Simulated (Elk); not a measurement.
Files that Elk wrote for Pr, in atomic units. All numbers below come from DFT, PBE, all-electron APW+lo, Dirac cores, scalar-relativistic bands in Elk 11.2.3 with local patches.

```xyz
1
Lattice="-2.1945 2.1945 1.8859 2.1945 -2.1945 1.8859 2.1945 2.1945 -1.8859" Properties=species:S:1:pos:R:3 pbc="T T T"
Pr    0.0000    0.0000    0.0000
```

The cell is the one relaxed in the Materials Project (mp-568938), not relaxed further here; entries there can be hypothetical.

Settings: a Γ-centred 11×11×11 k mesh, Fermi–Dirac smearing of 0.0272 eV, R·Kmax = 8 on the mean sphere radius, lmax = 10, spin-polarised from start moments Pr up, ending with a cell moment of 2.99 μB; no run of a second program bears this one out, and levels, gaps and moments can depend on Elk's basis and start.

Where the f shell is localised, expect the real compound to differ from this run without U.

EVALCORE.OUT

```
Species :    1 (Pr), atom :    1
 n =  1, l =  0, k =  1 :   -1535.069799    
 n =  2, l =  0, k =  1 :   -246.5926495    
 n =  2, l =  1, k =  1 :   -233.0223323    
 n =  2, l =  1, k =  2 :   -215.3008740    
 n =  3, l =  0, k =  1 :   -52.98627023    
 n =  3, l =  1, k =  1 :   -47.21833623    
 n =  3, l =  1, k =  2 :   -43.70778043    
 n =  3, l =  2, k =  2 :   -33.64923339    
 n =  3, l =  2, k =  3 :   -32.89286025    
 n =  4, l =  0, k =  1 :   -10.29218472    
 n =  4, l =  1, k =  1 :   -8.131905515    
 n =  4, l =  1, k =  2 :   -7.372854664    
 n =  4, l =  2, k =  2 :   -3.824674643    
 n =  4, l =  2, k =  3 :   -3.690837001
```

LSJ.OUT

```
Expectation values are computed only over the muffin-tin
Species : 1 (Pr)
 atom : 1
  L :   0.2324155497E-17  0.4217504725E-17 -0.2532092764E-15
  S :    0.000000000       0.000000000       1.245668809    
  J :   0.2324155497E-17  0.4217504725E-17   1.245668809
```

LINENGY.OUT

```
Species : 1 (Pr), atom : 1
 APW functions :
  l = 0, energy derivative = 0 :   0.1500000000    
  l = 1, energy derivative = 0 :   0.1500000000    
  l = 2, energy derivative = 0 :   0.1500000000    
  l = 3, energy derivative = 0 :   0.1500000000    
  l = 4, energy derivative = 0 :   0.1500000000    
  l = 5, energy derivative = 0 :   0.1500000000    
  l = 6, energy derivative = 0 :   0.1500000000    
  l = 7, energy derivative = 0 :   0.1500000000    
  l = 8, energy derivative = 0 :   0.1500000000    
  l = 9, energy derivative = 0 :   0.1500000000    
  l = 10, energy derivative = 0 :   0.1500000000    
 local-orbital functions :
  l.o. = 1, l = 0, energy derivative = 0 :   0.1500000000    
  l.o. = 1, l = 0, energy derivative = 1 :   0.1500000000    
  l.o. = 2, l = 1, energy derivative = 0 :   0.1500000000    
  l.o. = 2, l = 1, energy derivative = 1 :   0.1500000000    
  l.o. = 3, l = 2, energy derivative = 0 :   0.1500000000    
  l.o. = 3, l = 2, energy derivative = 1 :   0.1500000000    
  l.o. = 4, l = 3, energy derivative = 0 :   0.1500000000    
  l.o. = 4, l = 3, energy derivative = 1 :   0.1500000000    
  l.o. = 5, l = 0, energy derivative = 0 :   0.1500000000    
  l.o. = 5, l = 0, energy derivative = 0 :   -1.029229850    
  l.o. = 6, l = 1, energy derivative = 0 :   0.1500000000    
  l.o. = 6, l = 1, energy derivative = 0 :  -0.3478303473    
  l.o. = 7, l = 3, energy derivative = 0 :   0.1500000000    
  l.o. = 7, l = 3, energy derivative = 1 :   0.1500000000    
  l.o. = 7, l = 3, energy derivative = 2 :   0.1500000000
```

Q: The reference level, the Fermi level, lies at 0.27085 Ha. How far below it, in eV, is the 1s level of the first atom?

A: 41778.7 eV.

The Elk run behind this took 2.8 min on one thread (processor not recorded). Launch command: `OMP_NUM_THREADS=1 elk`.
